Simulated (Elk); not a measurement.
# Calculation log, CaHg (Pm-3m) (optical spectra)

Computed with PBEsol, all-electron APW+lo in Elk 11.2.3 with local patches, scalar-relativistic; not a measurement.

The structure is one entry of a database and needn't be the stable phase.

The folder already holds the converged ground state and the states on this k mesh.

The species files are Elk's own with the sphere radii set to Hg 2.8, Ca 2.4 bohr, and with local orbitals added for empty shells (Ca d).

Command:

```sh
OMP_NUM_THREADS=1 elk
```

elk.in:

```
tasks
  121

xctype
  22

rgkmax
  7.5

gmaxvr
  14.0

lmaxapw
  9

lmaxo
  7

lmaxi
  2

nrmtscf
  1.5

lradstp
  4

nempty
  18

epspot
  1e-06

epsengy
  0.0001

maxscl
  150

swidth
  0.007

nxlo
  0

lorbcnd
  .true.

intraband
  .true.

sppath
  './'

avec
  7.09526903774 0.00000000000 0.00000000000
  0.00000000000 7.09526903774 0.00000000000
  0.00000000000 0.00000000000 7.09526903774

atoms
  2
  'Ca.in'
  1
  0.000000000000 0.000000000000 0.000000000000   0.000 0.000 0.000
  'Hg.in'
  1
  0.500000000000 0.500000000000 0.500000000000   0.000 0.000 0.000

ngridk
  12 12 12

wplot
  125 100 0
  0.007350 0.926083

optcomp
  1 1
  2 2
  3 3
```

The program printed:

```
| Elk code version 11.2.3 started |

| Current task : 121 |

Info(dielectric):
 dielectric tensor written to EPSILON_ij.OUT
 optical conductivity written to SIGMA_ij.OUT
 plasma frequency written to PLASMA_ij.OUT
 for components
  i = 1, j = 1
  i = 2, j = 2
  i = 3, j = 3

| Elk code stopped |
```

The tasks finished; they iterate nothing.

### Dielectric function

Independent-particle optical response of a crystal from Kohn-Sham bands on the k mesh, Lorentzian lines, Drude term, no local fields or excitons; Cartesian axes as in the input.

| Property | Result |
| --- | --- |
| Line width | 0.1905 eV |
| Further gaussian width | 0.3 eV |

```csv
photon energy (eV),dielectric real xx,dielectric imag xx
1.2,-30.01,18.84
2.4,-6.536,6.657
3.6,-1.613,3.973
4.8,-1.587,4.402
6,-0.919,2.465
7.2,-0.286,2.481
8.4,-0.372,1.674
9.6,-0.312,1.878
10.8,-0.33,0.78
12,0.162,0.441
13.2,0.582,0.314
14.4,0.904,0.454
15.6,0.826,0.505
16.8,1.031,0.522
18,0.963,0.483
19.2,1.166,0.458
20.4,1.226,0.441
21.6,1.45,0.451
22.8,1.694,0.83
24,1.662,1.359
```

### Optical peaks

A zero of eps1 gives a sharp plasmon only where eps2 is small.

| Property | Result |
| --- | --- |
| Window top | 25 eV |
| Line width | 0.1905 eV |
| Further gaussian width | 0.3 eV |
| ε₁ rises through zero at x | 8.93, 11.61 eV |
| ε₂ there x | 1.65, 0.52 |
| Plasma energy (x, y, z) | 6.004, 5.999, 5.998 eV |
| Reflectivity at 1 eV, x-polarised | 0.8531 |
| Reflectivity at 2 eV, x-polarised | 0.6967 |
| Reflectivity at 3 eV, x-polarised | 0.5367 |

Optical constants:

Normal incidence from vacuum, light polarised along x.

```json
{
 "Line width": "0.1905 eV",
 "Further gaussian width": "0.3 eV"
}
```

```tsv
photon energy (eV)	refractive index	extinction	reflectivity	loss function	absorption (×10⁵ cm⁻¹)
0.8	2.888	8.386	0.8648	0.0078	6.8
1.6	1.371	4.207	0.7649	0.0301	6.823
2.4	1.182	2.816	0.6276	0.0765	6.851
3.2	1.074	2.077	0.5013	0.1493	6.735
4	1.368	1.593	0.3281	0.2243	6.457
4.8	1.243	1.77	0.3909	0.201	8.611
5.6	0.995	1.479	0.3548	0.2913	8.397
6.4	0.968	1.163	0.259	0.4297	7.543
7.2	1.052	1.18	0.2489	0.3978	8.608
8	0.889	1.14	0.2695	0.4642	9.243
8.8	0.876	0.909	0.1937	0.6274	8.106
9.6	0.892	1.053	0.2388	0.5182	10.24
10.4	0.561	0.934	0.322	0.7434	9.847
11.2	0.509	0.639	0.2421	1.46	7.257
12	0.562	0.392	0.1334	2	4.769
12.8	0.702	0.239	0.0495	1.111	3.101
13.6	0.868	0.193	0.0155	0.5362	2.666
14.4	0.979	0.232	0.0137	0.4436	3.387
15.2	0.969	0.294	0.0221	0.5415	4.533
16	0.972	0.221	0.0126	0.436	3.586
16.8	1.046	0.25	0.0152	0.3908	4.25
17.6	1.019	0.268	0.0174	0.443	4.782
18.4	1.03	0.205	0.0103	0.347	3.817
19.2	1.1	0.208	0.012	0.292	4.054
20	1.102	0.213	0.0125	0.2961	4.325
20.8	1.154	0.198	0.0134	0.2429	4.166
21.6	1.218	0.185	0.0165	0.1957	4.053
22.4	1.318	0.26	0.031	0.2103	5.904
23.2	1.355	0.36	0.045	0.2525	8.46
24	1.38	0.493	0.0655	0.2949	11.98
24.8	1.28	0.674	0.0942	0.3943	16.94
```

Keep in mind: no spin-orbit coupling on heavy atoms; filled d bands lie too high at this level, so their transitions start too early; this read-out of Elk was held against a second program or published values on a few crystals only; settings unsound, results are not properties of the crystal; spectra summed at the mesh points alone.

Cost: 13 s on 1 thread of Arm Neoverse V2, with other jobs on the host, peak memory 0.05 GiB.
